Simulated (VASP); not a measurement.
# SrTe (Fm-3m) in VASP: a series of runs

One crystal, SrTe, is run at these levels: PBE; tasks: single point.

All numbers are computed with VASP 6.6.1; they aren't measurements. Logs are shortened: lines on timing, memory, paths and dates and some standing lists are left out, and cuts for length are marked.

## (1) The crystal as given

Symmetry: Fm-3m, No. 225, cubic system. The conventional cell has a = 6.712 Å, b = 6.712 Å, c = 6.712 Å, α = 90.00°, β = 90.00°, γ = 90.00°. Sr (site symmetry m-3m) has 6 Te at 3.36 Å as nearest neighbours. Te (site symmetry m-3m) has 6 Sr at 3.36 Å as nearest neighbours.

The cell comes from a database or a generator and needn't be the stable form of this composition.

## (2) Single point, PBE

File INCAR:

```
SYSTEM = SrTe
PREC = Accurate
ENCUT = 520
EDIFF = 1E-7
ISMEAR = -1
SIGMA = 0.01
LREAL = .FALSE.
LASPH = .TRUE.
NELM = 60
ALGO = Normal
ISIF = 2
LWAVE = .FALSE.
LCHARG = .FALSE.
GGA = PE
NBANDS = 15
```

File KPOINTS:

```
regular mesh
0
G
  7 7 7
  0 0 0
```

File POSCAR:

```
SrTe
1.0
    0.0000000000      3.3558353104      3.3558353104
    3.3558353104      0.0000000000      3.3558353104
    3.3558353104      3.3558353104      0.0000000000
Sr Te
1 1
Direct
    0.0000000000      0.0000000000      0.0000000000
    0.5000000000      0.5000000000      0.5000000000
```

Potentials or basis: VASP PAW PBE potentials, release 64 (Sr_sv, Te).

The run is started by

```console
$ cat potpaw_PBE.64/Sr_sv/POTCAR potpaw_PBE.64/Te/POTCAR > POTCAR
$ mpirun -np 1 vasp_std > vasp.out
```

OUTCAR:

```text
SYSTEM = SrTe
   PREC = Accurate
   ENCUT = 520
   EDIFF = 1E-7
   ISMEAR = -1
   LREAL = .FALSE.
   LASPH = .TRUE.
   NELM = 60
   ISIF = 2
   GGA = PE

 ion  position               nearest neighbor table
   1  0.000  0.000  0.000-   2 3.36   2 3.36   2 3.36   2 3.36   2 3.36   2 3.36
   2  0.500  0.500  0.500-   1 3.36   1 3.36   1 3.36   1 3.36   1 3.36   1 3.36

  LATTYP: Found a face centered cubic cell.
 ALAT       =     6.7116706208

  Lattice vectors:

 A1 = (   0.0000000000,   3.3558353104,   3.3558353104)
 A2 = (   3.3558353104,   0.0000000000,   3.3558353104)
 A3 = (   3.3558353104,   3.3558353104,   0.0000000000)

Analysis of symmetry for initial positions (statically):
=====================================================================
 Subroutine PRICEL returns:
 Original cell was already a primitive cell.

 Routine SETGRP: Setting up the symmetry group for a
 face centered cubic supercell.

 Subroutine GETGRP returns: Found 48 space group operations
 (whereof 48 operations were pure point group operations)
 out of a pool of 48 trial point group operations.

The static configuration has the point symmetry O_h .

Analysis of symmetry for dynamics (positions and initial velocities):
=====================================================================
 Subroutine PRICEL returns:
 Original cell was already a primitive cell.

 Routine SETGRP: Setting up the symmetry group for a
 face centered cubic supercell.

 Subroutine GETGRP returns: Found 48 space group operations
 (whereof 48 operations were pure point group operations)
 out of a pool of 48 trial point group operations.

The dynamic configuration has the point symmetry O_h .

 Subroutine INISYM returns: Found 48 space group operations
 (whereof 48 operations are pure point group operations),
 and found     1 'primitive' translations

----------------------------------------------------------------------------------------

                                     Primitive cell

  volume of cell :      75.5844

  direct lattice vectors                    reciprocal lattice vectors
     0.000000000  3.355835310  3.355835310    -0.148994201  0.148994201  0.148994201
     3.355835310  0.000000000  3.355835310     0.148994201 -0.148994201  0.148994201
     3.355835310  3.355835310  0.000000000     0.148994201  0.148994201 -0.148994201

  length of vectors
     4.745867809  4.745867809  4.745867809     0.258065526  0.258065526  0.258065526

  position of ions in fractional coordinates (direct lattice)
     0.000000000  0.000000000  0.000000000
     0.500000000  0.500000000  0.500000000

  ion indices of the primitive-cell ions
   primitive index   ion index
                 1           1
                 2           2

----------------------------------------------------------------------------------------

 KPOINTS: regular mesh

Automatic generation of k-mesh.
 Grid dimensions read from file:
 generate k-points for:    7    7    7

 Generating k-lattice:

  Cartesian coordinates                     Fractional coordinates (reciprocal lattice)
    -0.021284886  0.021284886  0.021284886     0.142857143  0.000000000  0.000000000
     0.021284886 -0.021284886  0.021284886     0.000000000  0.142857143  0.000000000
     0.021284886  0.021284886 -0.021284886     0.000000000  0.000000000  0.142857143

  Length of vectors
     0.036866504  0.036866504  0.036866504

  Shift w.r.t. Gamma in fractional coordinates (k-lattice)
     0.000000000  0.000000000  0.000000000

 Subroutine IBZKPT returns following result:
 ===========================================

 Found     20 irreducible k-points:

 Following reciprocal coordinates:
            Coordinates               Weight
  0.000000  0.000000  0.000000      1.000000
  0.142857  0.000000  0.000000      8.000000
  0.285714  0.000000  0.000000      8.000000
  0.428571  0.000000  0.000000      8.000000
  0.142857  0.142857  0.000000      6.000000
  0.285714  0.142857  0.000000     24.000000
[... 12 lines left out ...]
 -0.428571  0.428571  0.142857     24.000000
 -0.285714  0.428571  0.142857     24.000000
   k-points           NKPTS =     20   k-points in BZ     NKDIM =     20   number of bands    NBANDS=     15
   number of dos      NEDOS =    301   number of ions     NIONS =      2
   total plane-waves  NPLWV =  46656
   dimension x,y,z NGX =    36 NGY =   36 NGZ =   36
   dimension x,y,z NGXF=    72 NGYF=   72 NGZF=   72
   ions per type =               1   1
   NGX,Y,Z   is equivalent  to a cutoff of  12.61, 12.61, 12.61 a.u.
   NGXF,Y,Z  is equivalent  to a cutoff of  25.22, 25.22, 25.22 a.u.
 SYSTEM =  SrTe
   PREC   = accura    normal or accurate (medium, high low for compatibility)
   ISTART =      0    job   : 0-new  1-cont  2-samecut
   ICHARG =      2    charge: 1-file 2-atom 10-const
   ISPIN  =      1    spin polarized calculation?
   LNONCOLLINEAR =      F non collinear calculations
   LSORBIT =      F    spin-orbit coupling
   LASPH  =      T    aspherical Exc in radial PAW
   ENCUT  =  520.0 eV  38.22 Ry    6.18 a.u.   8.82  8.82  8.82*2*pi/ulx,y,z
   NELM   =     60;   NELMIN=  2; NELMDL= -5     # of ELM steps
   EDIFF  = 0.1E-06   stopping-criterion for ELM
   LREAL  =      F    real-space projection
   EDIFFG = 0.1E-05   stopping-criterion for IOM
   NSW    =      0    number of steps for IOM
   IBRION =     -1    ionic relax: 0-MD 1-quasi-New 2-CG
   NFREE  =      0    steps in history (QN), initial steepest desc. (CG)
   ISIF   =      2    stress and relaxation
   ISYM   =      2    0-nonsym 1-usesym 2-fastsym
   POTIM  = 0.5000    time-step for ionic-motion
   TEBEG  =    0.0;   TEEND  =   0.0 temperature during run
   PSTRESS=    0.0 pullay stress
   NELECT =      16.0000    total number of electrons
   NUPDOWN=      -1.0000    fix difference up-down
   EMIN   =  10.00;   EMAX   =-10.00  energy-range for DOS
   EFERMI =   0.00;   METHOD = LEGACY
   ISMEAR =    -1;   SIGMA  =   0.01  broadening in eV -4-tet -1-fermi 0-gaus
   EFERMI_NEDOS =   21; number of points for ismear=-14 and -15
   IALGO  =     38    algorithm
   IMIX   =      4    mixing-type and parameters
     AMIX     =   0.40;   BMIX     =  1.00
     AMIX_MAG =   1.60;   BMIX_MAG =  1.00
  volume/ion in A,a.u.               =      37.79       255.03
  Fermi-wavevector in a.u.,A,eV,Ry     =   0.975673  1.843754 12.951894  0.951937
  Thomas-Fermi vector in A             =   2.106231
   LORBIT       =      0    0 simple, 1 ext, 2 COOP (PROOUT), +10 PAW based schemes
   GGA     = PE    functional components
   LHFCALC =     F    Hartree Fock is set to
   AEXX    =    0.0000 exact exchange contribution
   IVDW    =     0    specifies the selected vdW correction
   LEPSILON=     F    determine dielectric tensor
   LRPA    =     F    only Hartree local field effects (RPA)
 non-spin polarized calculation
  energy-cutoff  :      520.00
  volume of cell :       75.58
 maximum number of plane-waves:      2085
   NGX = 17   NGY = 17   NGZ = 17

 number of electron      16.0000000 magnetization

 Free energy of the ion-electron system (eV)
  ---------------------------------------------------
  ext. energy  EPLUGINS =         0.00000000
  ---------------------------------------------------
  free energy    TOTEN  =        -8.26840636 eV

  energy without entropy =       -8.26840636  energy(sigma->0) =       -8.26840636

 E-fermi :   2.8805     XC(G=0):  -8.4251

 val. band max:        2.6902362108   @ k =   0.0000   0.0000   0.0000
 cond. band min:       4.4951402370   @ k =   0.4286   0.4286   0.0000
 fundamental gap:      1.8049040262
 Fermi energy:         2.8805498034

 k-point     1 :       0.0000    0.0000    0.0000
  band No.  band energies     occupation
      1     -32.0497      2.00000
      2     -14.0354      2.00000
      3     -14.0354      2.00000
      4     -14.0354      2.00000
      5      -7.2187      2.00000
      6       2.6902      2.00000
      7       2.6902      2.00000
      8       2.6902      2.00000
      9       5.4431      0.00000
     10       5.9811      0.00000
     11       5.9811      0.00000
     12       5.9811      0.00000
     13       6.6040      0.00000
     14       6.6040      0.00000
     15      10.1868      0.00000

 k-point     2 :       0.1429    0.0000    0.0000
  band No.  band energies     occupation
      1     -32.0490      2.00000
      2     -14.0574      2.00000
      3     -14.0365      2.00000
      4     -14.0365      2.00000
      5      -7.1154      2.00000
      6       1.8841      2.00000
      7       2.4201      2.00000
      8       2.4201      2.00000
      9       5.8108      0.00000
     10       6.2412      0.00000
     11       6.2412      0.00000
     12       6.5805      0.00000
     13       7.1182      0.00000
     14       7.1182      0.00000
     15      10.8167      0.00000

 k-point     3 :       0.2857    0.0000    0.0000
  band No.  band energies     occupation
      1     -32.0474      2.00000
      2     -14.1057      2.00000
      3     -14.0387      2.00000
      4     -14.0387      2.00000
      5      -6.8694      2.00000
      6       0.7313      2.00000
      7       1.9565      2.00000
      8       1.9565      2.00000
      9       5.9746      0.00000
     10       6.8937      0.00000
     11       6.8937      0.00000
     12       8.0532      0.00000
     13       8.3382      0.00000
     14       8.3382      0.00000
     15      10.7047      0.00000
[... 271 lines left out ...]
 k-point    19 :      -0.4286    0.4286    0.1429
  band No.  band energies     occupation
      1     -32.0448      2.00000
      2     -14.1063      2.00000
      3     -14.0736      2.00000
      4     -14.0660      2.00000
      5      -6.7333      2.00000
      6       0.7714      2.00000
      7       1.5550      2.00000
      8       1.5847      2.00000
      9       5.3607      0.00000
     10       7.0788      0.00000
     11       7.9310      0.00000
     12       8.3326      0.00000
     13       8.6745      0.00000
     14       8.7185      0.00000
     15      10.9261      0.00000

 k-point    20 :      -0.2857    0.4286    0.1429
  band No.  band energies     occupation
      1     -32.0447      2.00000
      2     -14.0954      2.00000
      3     -14.0926      2.00000
      4     -14.0631      2.00000
      5      -6.6918      2.00000
      6       0.9212      2.00000
      7       1.0745      2.00000
      8       1.5190      2.00000
      9       6.1619      0.00000
     10       7.1128      0.00000
     11       7.3590      0.00000
     12       8.3753      0.00000
     13       8.6506      0.00000
     14       9.6923      0.00000
     15      11.0250      0.00000

------------------------ aborting loop because EDIFF is reached ----------------------------------------

  FORCE on cell =-STRESS in cart. coord.  units (eV):
  Direction    XX          YY          ZZ          XY          YZ          ZX
  --------------------------------------------------------------------------------------
  -------------------------------------------------------------------------------------
  Total        0.0906080      0.0906080      0.0906080      0.0000000     -0.0000000      0.0000000
  in kB        1.9206357      1.9206357      1.9206357      0.0000000     -0.0000000      0.0000000
  external PRESSURE =       1.9206357 kB  Pullay stress =       0.0000000 kB

 VOLUME and BASIS-vectors are now :
 -----------------------------------------------------------------------------
  energy-cutoff  :      520.00
  volume of cell :       75.58
      direct lattice vectors                 reciprocal lattice vectors
     0.000000000  3.355835310  3.355835310    -0.148994201  0.148994201  0.148994201
     3.355835310  0.000000000  3.355835310     0.148994201 -0.148994201  0.148994201
     3.355835310  3.355835310  0.000000000     0.148994201  0.148994201 -0.148994201

 POSITION                                       TOTAL-FORCE (eV/Angst)
 -----------------------------------------------------------------------------------
      0.00000      0.00000      0.00000        -0.000000     -0.000000     -0.000000
      3.35584      3.35584      3.35584         0.000000      0.000000      0.000000
 -----------------------------------------------------------------------------------
    total drift:                                0.000000      0.000000      0.000000

  FREE ENERGIE OF THE ION-ELECTRON SYSTEM (eV)
  ---------------------------------------------------
  free  energy   TOTEN  =        -8.2684063555 eV

  energy  without entropy=       -8.2684063555  energy(sigma->0) =       -8.26840636
```

It took 16 s on 1 thread of Intel Xeon Platinum 8488C (Sapphire Rapids), shared host; peak memory 0.21 GiB.

What came out:

- Free energy: -8.2684 eV
- Pressure: 0.2 GPa
- Band gap on the k mesh: 1.80 eV, indirect (least direct gap 2.51 eV)

Levels at points of the mesh, in eV from the valence-band top:
| k point | band 4 | band 5 | band 6 | band 7 | band 8 | band 9 | band 10 | band 11 | band 12 | band 13 |
| --- | --- | --- | --- | --- | --- | --- | --- | --- | --- | --- |
| (0.00, 0.00, 0.00) | -16.73 | -9.91 | 0.00 | 0.00 | 0.00 | 2.75 | 3.29 | 3.29 | 3.29 | 3.91 |

Caveat: spin-orbit coupling is left out, which moves the levels of the heavy elements; an odd mesh through Γ misses points on the zone boundary, where band edges often lie.

## (3) Single point, PBE (atom 2 (Te) moved by [0.046188, 0.046188, 0.046188] A)

File INCAR:

```
ALGO = Fast
EDIFF = 1E-6
ENCUT = 520
GGA = PE
ISIF = 2
ISMEAR = -1
LASPH = True
LCHARG = True
LELF = True
LREAL = False
LVHAR = True
LWAVE = False
NBANDS = 15
NELM = 60
PREC = Accurate
SIGMA = 0.01
```

File KPOINTS:

```
k-points
0
Gamma
  7 7 7
```

POSCAR: that of step 2 with these lines changed.

```diff
@@ -9,2 +9,2 @@
     0.0000000000      0.0000000000      0.0000000000
-    0.5000000000      0.5000000000      0.5000000000
+    0.5068817441      0.5068817441      0.5068817441
```

Potentials or basis: VASP PAW PBE potentials, release 64 (Sr_sv, Te).

The run is started by

```console
$ cat potpaw_PBE.64/Sr_sv/POTCAR potpaw_PBE.64/Te/POTCAR > POTCAR
$ mpirun -np 1 vasp_std > vasp.out
```

It took 35 s on 1 thread of Intel Xeon Platinum 8488C (Sapphire Rapids), shared host; peak memory 0.23 GiB.

Results (log left out):

| Property | Result |
| --- | --- |
| Free energy | -8.2607 eV |
| Pressure | 0.2 GPa |
| Largest force | 0.192 eV/Å |
| Band gap on the k mesh | 1.82 eV, indirect (least direct gap 2.53 eV) |

Forces on the atoms (eV/Å):
```
Sr   0.111  0.111  0.111
Te  -0.111 -0.111 -0.111
```

Levels at points of the mesh, in eV from the valence-band top:
| k point | band 6 | band 7 | band 8 | band 9 | band 10 | band 11 |
| --- | --- | --- | --- | --- | --- | --- |
| (0.00, 0.00, 0.00) | 0.00 | 0.00 | 0.00 | 2.76 | 3.30 | 3.30 |

Caveat: spin-orbit coupling is left out, which moves the levels of the heavy elements; an odd mesh through Γ misses points on the zone boundary, where band edges often lie.
